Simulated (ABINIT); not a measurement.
# Ti2Ag (I4/mmm) in ABINIT: band structure with PBEsol

Aim: the band structure of Ti2Ag with PBEsol.

Everything below comes from runs of ABINIT 10.8.3 (patched build). Logs are shortened: lines on timing, memory, paths and dates and some standing lists are left out, and cuts for length are marked. The log counts tension as positive stress, the text compression.

**1. Starting point**

The structure is tetragonal, space group I4/mmm (No. 139). The conventional cell has a = 2.945 Å, b = 2.945 Å, c = 11.824 Å, α = 90.00°, β = 90.00°, γ = 90.00°. Ag (site symmetry 4/mmm) has 8 Ti at 2.91 Å and 4 Ag at 2.95 Å as nearest neighbours. Around Ti (site symmetry 4mm) lie 8 Ti at 2.79 to 2.95 Å and 4 Ag at 2.91 Å.

The cell comes from a database or a generator and needn't be the stable form of this composition.

**2. Band structure, PBEsol**

The input, run.abi:

```
# Datasets: ground state, then fixed potential
ndtset 2

# Pseudopotentials
pp_dirpath "./"
pseudos "Ag.GGA_PBE-JTH.xml, Ti.GGA_PBE-JTH.xml"

# Structure
acell 6.2680718788 6.2680718788 6.2680718788 Angstrom
rprim
    -0.2349469101     0.2349469101     0.9431860362
     0.2349469101    -0.2349469101     0.9431860362
     0.2349469101     0.2349469101    -0.9431860362
ntypat 2
znucl 47 22
natom 3
typat 1 2 2
xred
     0.0000000000     0.0000000000     0.0000000000
     0.6715106200     0.6715106200     0.0000000000
     0.3284893800     0.3284893800     0.0000000000

# Plane-wave basis
ecut 17.0
pawecutdg 34.0
pawxcdev 0

# Exchange and correlation
ixc -116133

# Bands and occupations
occopt 3
tsmear 0.05 eV

# SCF cycle
nstep 100

# Output
iomode 3
prtwf 0
prteig 0
prtebands 0
enunit 1
prtden1 1

# Dataset 1
kptopt1 1
ngkpt1 13 13 13
nshiftk1 1
shiftk1 0.0 0.0 0.0
nband1 22
tolvrs1 1.0e-9

# Dataset 2: bands along G-X-Y-S-G-Z-S1-N-P-Y1-Z
iscf2 -2
getden2 1
nband2 28
nbdbuf2 4
tolwfr2 1.0e-11
kptopt2 -10
ndivsm2 6
prteig2 1
kptbounds2
     0.0000000000     0.0000000000     0.0000000000
    -0.5000000000     0.5000000000     0.0000000000
    -0.5000000000     0.5000000000    -0.0310252118
    -0.2655126059     0.2655126059    -0.2655126059
     0.0000000000     0.0000000000     0.0000000000
     0.5000000000     0.5000000000    -0.5000000000
     0.2655126059     0.7344873941    -0.7344873941
     0.0000000000     0.5000000000    -0.5000000000
    -0.2500000000     0.7500000000    -0.2500000000
     0.0310252118     0.9689747882    -0.5000000000
     0.5000000000     0.5000000000    -0.5000000000
```

Potentials or basis: JTH PAW PBE v2.0.

Launch:

```bash
> abinit run.abi > log 2>&1
```

run.abo:

```text
.Version 10.8.3 of ABINIT
 DATASET    1 : space group I4/m m m (#139); Bravais tI (body-center tetrag.)
================================================================================
 Values of the parameters that define the memory need for DATASET  1.
     intxc =       0    ionmov =       0      iscf =      17    lmnmax =      18
     lnmax =       6     mgfft =      45  mpssoang =       3    mqgrid =    3001
     natom =       3  nloc_mem =       2    nspden =       1   nspinor =       1
    nsppol =       1      nsym =      16    n1xccc =       1    ntypat =       2
    occopt =       3   xclevel =       2
       mpw =        1184          nfft =       91125          nkpt =         196
 PAW method is used; the additional fine FFT grid is defined by:
   mgfftf=        64    nfftf =    262144
================================================================================
================================================================================

 DATASET    2 : space group I4/m m m (#139); Bravais tI (body-center tetrag.)
================================================================================
 Values of the parameters that define the memory need for DATASET  2.
     intxc =       0    ionmov =       0      iscf =      -2    lmnmax =      18
     lnmax =       6     mgfft =      45  mpssoang =       3    mqgrid =    3001
     natom =       3  nloc_mem =       2    nspden =       1   nspinor =       1
    nsppol =       1      nsym =      16    n1xccc =       1    ntypat =       2
    occopt =       3   xclevel =       2
       mpw =        1184          nfft =       91125          nkpt =         534
 PAW method is used; the additional fine FFT grid is defined by:
   mgfftf=        64    nfftf =    262144
================================================================================
================================================================================

--------------------------------------------------------------------------------
------------- Echo of variables that govern the present computation ------------
--------------------------------------------------------------------------------
 -outvars: echo values of preprocessed input variables --------
            acell      1.1844939188E+01  1.1844939188E+01  1.1844939188E+01 Bohr
              amu      1.07868200E+02  4.78800000E+01
             ecut      1.70000000E+01 Hartree
           enunit           1
           getden1          0
           getden2          1
             iscf1         17
             iscf2         -2
                       outvar_i_n : Printing only first  50 k-points.
              ixc     -116133
           jdtset        1    2
                       outvar_i_n : Printing only first  50 k-points.
           kptopt1          1
           kptopt2        -10
         kptrlatt       13    0    0      0   13    0      0    0   13
          kptrlen1     7.23562284E+01
          kptrlen2     3.00000000E+01
            natom           3
            nband1         22
[... 5630 lines left out ...]

--- !ResultsGS
iteration_state: {dtset: 2, }
comment   : Summary of ground state results
lattice_vectors:
- [ -2.7829319,   2.7829319,  11.1719812, ]
- [  2.7829319,  -2.7829319,  11.1719812, ]
- [  2.7829319,   2.7829319, -11.1719812, ]
lattice_lengths: [  11.84494,   11.84494,   11.84494, ]
lattice_angles: [152.823, 152.823,  38.813, ] # degrees, (23, 13, 12)
lattice_volume:   3.4609501E+02
convergence: {deltae:  0.000E+00, res2:  0.000E+00, residm:  9.999E-12, diffor:  0.000E+00, }
etotal    :  -1.55426805E+02
entropy   :   0.00000000E+00
fermie    :   2.40860117E-01
cartesian_stress_tensor: null
pressure_GPa: null
xred      :
- [  0.0000E+00,   0.0000E+00,   0.0000E+00, Ag]
- [  6.7151E-01,   6.7151E-01,   1.7245E-17, Ti]
- [  3.2849E-01,   3.2849E-01,   8.4359E-18, Ti]
cartesian_forces: null
force_length_stats: {min: null, max: null, mean: null, }
...

 Integrated electronic density in atomic spheres:
 ------------------------------------------------
 Atom  Sphere_radius  Integrated_density
    1        2.51516          9.89911712
    2        2.30803         10.13441831
    3        2.30803         10.13441831

================================================================================

 ----iterations are completed or convergence reached----

 Mean square residual over all n,k,spin=   43.502E-13; max=  99.990E-13
 reduced coordinates (array xred) for    3 atoms
       0.000000000000      0.000000000000      0.000000000000
       0.671510620000      0.671510620000      0.000000000000
       0.328489380000      0.328489380000      0.000000000000

 cartesian coordinates (angstrom) at end:
    1      0.00000000000000     0.00000000000000     0.00000000000000
    2      0.00000000000000    -0.00000000000000     7.93988498937106
    3      0.00000000000000    -0.00000000000000     3.88403075059305
 length scales= 11.844939188436 11.844939188436 11.844939188436 bohr
              =  6.268071878800  6.268071878800  6.268071878800 angstroms
 Eigenvalues (   eV  ) for nkpt= 534  k points:
 kpt#   1, nband= 28, wtk=  1.00000, kpt=  0.0000  0.0000  0.0000 (reduced coord)
 -50.20891  -50.07793  -26.70011  -26.42843  -26.42843  -26.31132  -26.23058  -26.23058
  -0.59349    0.48499    0.71266    1.97176    1.97176    2.49914    3.38059    4.94915
   5.03305    6.86581    7.31070    7.72979    7.72979    8.75727    8.87749    9.03973
   9.03973    9.59849   18.98000   18.99615
 kpt#   2, nband= 28, wtk=  1.00000, kpt= -0.0052  0.0052  0.0000 (reduced coord)
 -50.20887  -50.07793  -26.70009  -26.42862  -26.42852  -26.31118  -26.23069  -26.23064
  -0.59237    0.48542    0.71315    1.97116    1.97142    2.49873    3.38180    4.94970
   5.03302    6.86606    7.30730    7.72945    7.73419    8.75389    8.86935    9.03972
   9.05113    9.59811   18.97289   18.98691
 kpt#   3, nband= 28, wtk=  1.00000, kpt= -0.0103  0.0103  0.0000 (reduced coord)
 -50.20876  -50.07792  -26.70001  -26.42919  -26.42879  -26.31074  -26.23102  -26.23082
  -0.58904    0.48671    0.71464    1.96938    1.97042    2.49751    3.38545    4.95136
   5.03291    6.86681    7.29753    7.72844    7.74693    8.74316    8.85111    9.03969
   9.07972    9.59698   18.95874   18.96625
 kpt#   4, nband= 28, wtk=  1.00000, kpt= -0.0155  0.0155  0.0000 (reduced coord)
 -50.20858  -50.07791  -26.69988  -26.43013  -26.42924  -26.31003  -26.23156  -26.23112
[... 16 lines left out ...]
   5.03183    6.87476    7.21829    7.71778    7.85716    8.62796    8.79052    9.03935
   9.25152    9.58547   18.76721   18.80920
 kpt#   8, nband= 28, wtk=  1.00000, kpt= -0.0361  0.0361  0.0000 (reduced coord)
 -50.20716  -50.07784  -26.69885  -26.43716  -26.43285  -26.30477  -26.23587  -26.23347
  -0.53911    0.50600    0.73664    1.94342    1.95556    2.47900    3.43931    4.97595
   5.03142    6.87798    7.19398    7.71352    7.89371    8.59010    8.77894    9.03922
   9.29937    9.58114   18.70982   18.77775
 kpt#   9, nband= 28, wtk=  1.00000, kpt= -0.0412  0.0412  0.0000 (reduced coord)
 -50.20663  -50.07781  -26.69847  -26.43961  -26.43420  -26.30298  -26.23748  -26.23435
  -0.52253    0.51241    0.74388    1.93509    1.95067    2.47287    3.45692    4.98406
   5.03096    6.88167    7.16934    7.70867    7.93219    8.55155    8.76701    9.03907
   9.34807    9.57641   18.62453   18.69946
 kpt#  10, nband= 28, wtk=  1.00000, kpt= -0.0464  0.0464  0.0000 (reduced coord)
 -50.20603  -50.07778  -26.69805  -26.44229  -26.43572  -26.30105  -26.23928  -26.23535
  -0.50376    0.51968    0.75205    1
```

Run time: 20 min. Hardware: 1 thread of Arm Neoverse V2, shared host; peak memory 0.45 GiB.

Results:

```yaml
Free_energy: -4229.3788 eV
Pressure: -3.2 GPa
Largest_force: 0.007 eV/Å
Band_gap_on_the_k_mesh: none (metal or under the smearing width)
Valence_electrons_inside_the_program's_atomic_spheres: Ag 9.90; Ti 10.13
```

Forces in eV/Å, atoms in the order of the input:
```
Ag   0.000  0.000  0.000
Ti   0.000  0.000 -0.007
Ti   0.000  0.000  0.007
```

Levels at the corners of the path, in eV from the Fermi level:
| point | band 14 | band 15 | band 16 | band 17 | band 18 | band 19 | band 20 | band 21 |
| --- | --- | --- | --- | --- | --- | --- | --- | --- |
| Γ | -4.06 | -3.17 | -1.60 | -1.52 | 0.31 | 0.76 | 1.18 | 1.18 |
| X | -2.17 | -1.52 | -1.51 | -0.87 | -0.16 | 1.83 | 2.28 | 2.33 |
| Y | -2.16 | -1.50 | -1.49 | -0.88 | -0.27 | 1.76 | 2.27 | 2.31 |
| S | -2.81 | -1.73 | -1.14 | -0.59 | -0.55 | 0.40 | 0.59 | 0.78 |
| Γ | -4.06 | -3.17 | -1.60 | -1.52 | 0.31 | 0.76 | 1.18 | 1.18 |
| Z | -4.58 | -4.05 | -1.47 | -1.20 | 0.15 | 0.93 | 0.93 | 1.79 |
| S1 | -2.81 | -1.73 | -1.14 | -0.59 | -0.55 | 0.40 | 0.59 | 0.78 |
| N | -2.78 | -1.75 | -1.09 | -0.96 | -0.02 | 0.45 | 0.47 | 0.74 |
| P | -2.15 | -1.53 | -1.29 | -1.29 | 0.65 | 0.65 | 2.35 | 2.41 |
| Y1 | -2.16 | -1.50 | -1.49 | -0.88 | -0.27 | 1.76 | 2.27 | 2.31 |
| Z | -4.58 | -4.05 | -1.47 | -1.20 | 0.15 | 0.93 | 0.93 | 1.79 |

Caveat: the PAW data sets were made with another functional, which shifts forces and pressure a little.
